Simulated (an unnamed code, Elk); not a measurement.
**AgI: eigenvalues along the path**

```yaml
crystal:
  lattice:
    - [0.00000, 3.03350, 3.03350]
    - [3.03350, 0.00000, 3.03350]
    - [3.03350, 3.03350, 0.00000]
  atoms:
    - { symbol: Ag, position: [0.00000, 0.00000, 0.00000] }
    - { symbol: I, position: [0.50000, 0.50000, 0.50000] }
```

Atom numbers follow the list: Ag1, I2.

The cell is COD entry 1509386, as deposited and not checked against the literature; nothing was relaxed.

Spin–orbit coupling is left out, though it moves levels of the heavy atoms by tenths of an eV or more.

Theory: DFT, TB-mBJ exchange potential with LDA correlation, all-electron APW+lo, Dirac cores, scalar-relativistic bands (Elk 11.2.3 with local patches).

Numerical set-up: a Γ-centred 7×7×7 k mesh, Fermi–Dirac smearing of 0.0136 eV, R·Kmax = 8 on the mean sphere radius, lmax = 10, no spin polarisation; the unnamed code's LAPW agrees with Elk's plain run of this crystal within 0.15 eV in the gap (where the two part, Elk's levels and gaps are left out).

Path points, in fractions of the reciprocal vectors: Γ (0.000, 0.000, 0.000), X (0.500, 0.000, 0.500), U (0.625, 0.250, 0.625), K (0.375, 0.375, 0.750), L (0.500, 0.500, 0.500), W (0.500, 0.250, 0.750). Levels in eV from the valence-band top; bands 10 to 24, counted from the lowest band of the run. The gap is 2.11 eV, indirect from L (0.5, 0.5, 0.5) to X (0.5, 0, 0.5).

```
# k(1/Å) point b10 b11 b12 b13 b14 b15 b16 b17 b18 b19 b20 b21 b22 b23 b24
0.000 Γ -12.78 -2.93 -2.93 -2.82 -2.82 -2.82 -1.36 -1.36 -1.36 2.63 8.44 8.44 8.44 10.30 11.15
0.207 - -12.72 -3.28 -2.92 -2.85 -2.85 -2.83 -1.39 -1.39 -1.34 3.27 7.85 8.43 8.43 8.69 11.23
0.414 - -12.55 -3.85 -2.90 -2.90 -2.89 -2.87 -1.51 -1.51 -1.38 4.29 6.98 7.06 8.66 8.66 11.69
0.621 - -12.35 -4.15 -2.93 -2.87 -2.87 -2.86 -1.77 -1.77 -1.59 3.48 6.47 8.02 9.38 9.38 12.22
0.829 - -12.20 -4.04 -2.97 -2.84 -2.74 -2.74 -2.11 -2.11 -2.06 2.46 6.12 9.80 10.53 10.53 12.93
1.036 X -12.15 -3.83 -2.98 -2.83 -2.55 -2.55 -2.41 -2.37 -2.37 2.11 6.01 10.62 11.49 11.49 13.17
1.158 - -12.14 -3.82 -3.07 -3.04 -2.61 -2.56 -2.53 -2.21 -2.11 2.30 6.10 10.28 10.93 11.28 12.83
1.280 - -12.13 -3.77 -3.37 -3.33 -2.70 -2.57 -2.46 -2.12 -1.66 2.76 6.35 9.58 9.96 10.82 12.15
1.402 U -12.12 -3.77 -3.70 -3.57 -2.69 -2.59 -2.35 -2.08 -1.19 3.35 6.67 8.85 9.00 10.46 11.45
1.560 - -12.12 -3.92 -3.67 -3.61 -2.66 -2.59 -2.33 -2.01 -1.15 3.84 6.74 8.04 8.47 10.96 11.69
1.719 - -12.12 -3.99 -3.65 -3.63 -2.63 -2.59 -2.33 -1.93 -1.23 4.32 6.48 7.78 8.11 11.14 12.46
1.877 - -12.12 -3.92 -3.67 -3.61 -2.66 -2.59 -2.33 -2.01 -1.15 3.84 6.74 8.04 8.47 10.96 11.69
2.036 K -12.12 -3.77 -3.70 -3.57 -2.69 -2.59 -2.35 -2.08 -1.19 3.35 6.67 8.85 9.00 10.46 11.45
2.256 - -12.16 -4.25 -3.81 -3.52 -2.65 -2.63 -2.08 -2.05 -0.41 4.42 6.67 7.62 7.75 10.33 11.17
2.475 - -12.30 -4.21 -3.82 -3.30 -2.69 -2.66 -2.03 -1.76 -0.06 5.56 5.81 7.09 7.13 9.47 12.76
2.695 - -12.52 -3.69 -3.59 -3.07 -2.76 -2.74 -1.96 -1.51 -0.35 4.59 6.98 7.14 7.68 8.89 10.96
2.915 - -12.71 -3.20 -3.11 -2.89 -2.81 -2.80 -1.68 -1.39 -0.98 3.31 7.76 8.22 8.55 9.16 10.19
3.134 Γ -12.78 -2.93 -2.93 -2.82 -2.82 -2.82 -1.36 -1.36 -1.36 2.63 8.44 8.44 8.44 10.30 11.15
3.314 - -12.73 -3.07 -3.07 -2.90 -2.81 -2.81 -1.70 -1.18 -1.18 3.10 7.89 8.44 8.44 9.94 9.94
3.493 - -12.60 -3.37 -3.37 -3.28 -2.76 -2.76 -2.15 -0.80 -0.80 4.00 7.19 7.94 7.94 9.67 9.67
3.673 - -12.42 -3.95 -3.65 -3.65 -2.70 -2.70 -2.28 -0.40 -0.40 4.51 7.05 7.12 7.12 10.28 10.29
3.852 - -12.26 -4.49 -3.83 -3.83 -2.65 -2.65 -2.29 -0.11 -0.11 4.46 6.52 6.52 7.34 10.91 11.21
4.031 L -12.20 -4.69 -3.90 -3.90 -2.63 -2.63 -2.28 0.00 0.00 4.38 6.30 6.30 7.47 11.63 11.81
4.214 - -12.19 -4.59 -3.87 -3.86 -2.64 -2.63 -2.29 -0.41 -0.16 4.82 5.54 6.65 8.17 10.99 11.57
4.397 - -12.15 -4.31 -3.79 -3.77 -2.66 -2.62 -2.31 -1.20 -0.63 4.74 5.64 7.62 8.21 10.89 11.64
4.581 - -12.12 -3.99 -3.65 -3.63 -2.63 -2.59 -2.33 -1.93 -1.23 4.32 6.48 7.78 8.11 11.14 12.46
4.764 W -12.11 -3.87 -3.54 -3.54 -2.56 -2.52 -2.33 -2.33 -1.56 4.20 7.20 7.59 7.59 12.63 12.63
4.936 - -12.12 -3.71 -3.69 -3.32 -2.55 -2.52 -2.43 -2.29 -1.65 3.46 6.72 8.26 8.74 12.09 13.04
5.109 - -12.14 -3.80 -3.23 -3.10 -2.55 -2.52 -2.51 -2.33 -1.95 2.49 6.19 9.96 10.16 11.66 13.17
5.281 X -12.15 -3.83 -2.98 -2.83 -2.55 -2.55 -2.41 -2.37 -2.37 2.11 6.01 10.62 11.49 11.49 13.17
```

Wall time of the runs with 2 atoms in the input: unnamed code, 18 s. They ran on one thread of Arm Neoverse V1 or Intel Xeon 6975P-C (Granite Rapids), where recorded. Some hosts were shared, and the unnamed code was a development build.
